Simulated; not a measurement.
## How the vibrations of Cu change with volume

Method: DFT LDA, scalar-relativistic, plane waves, PAW. Settings: 420 eV plane-wave cutoff, Γ-centred 20×20×20 mesh, Fermi-Dirac smearing of 0.15 eV. No spin polarisation. Phonons by linear response, acoustic sum rule imposed.

The cell, relaxed at this level:
```
Cu
1.0
     0.00000    1.75940    1.75940
     1.75940    0.00000    1.75940
     1.75940    1.75940    0.00000
Cu
1
Direct
  0.00000 0.00000 0.00000
```

In a metal, frequencies depend on the k mesh and the smearing, soft modes most.

Cells at 0.98 and 1.02 times the equilibrium volume were relaxed in shape and atoms as far as symmetry leaves them free; γ = −d ln ν / d ln V, modes matched by rank. Linear response on a 2×2×2 q mesh; q in fractions of the reciprocal vectors.

**Question.** Give the frequencies (cm⁻¹) at the three volumes and the mode Grüneisen parameters.

**Answer.**
```tsv
q	0.98 V	V	1.02 V	γ	degeneracy
0.00 0.00 -0.50	129	124	120	1.66	2
0.00 0.00 -0.50	287	274	261	2.36	1
0.00 -0.50 -0.50	194	186	179	1.98	2
0.00 -0.50 -0.50	281	269	256	2.32	1
```

**Question.** What pressures hold the two strained cells, and what bulk modulus follows?

**Answer.** 4.00 GPa at 0.98 V and -3.55 GPa at 1.02 V, so B = −dP/d ln V ≈ 189 GPa.

Cost: 6 runs of about 9.2 core-minutes in all, on AMD EPYC (Zen 3) (shared hosts).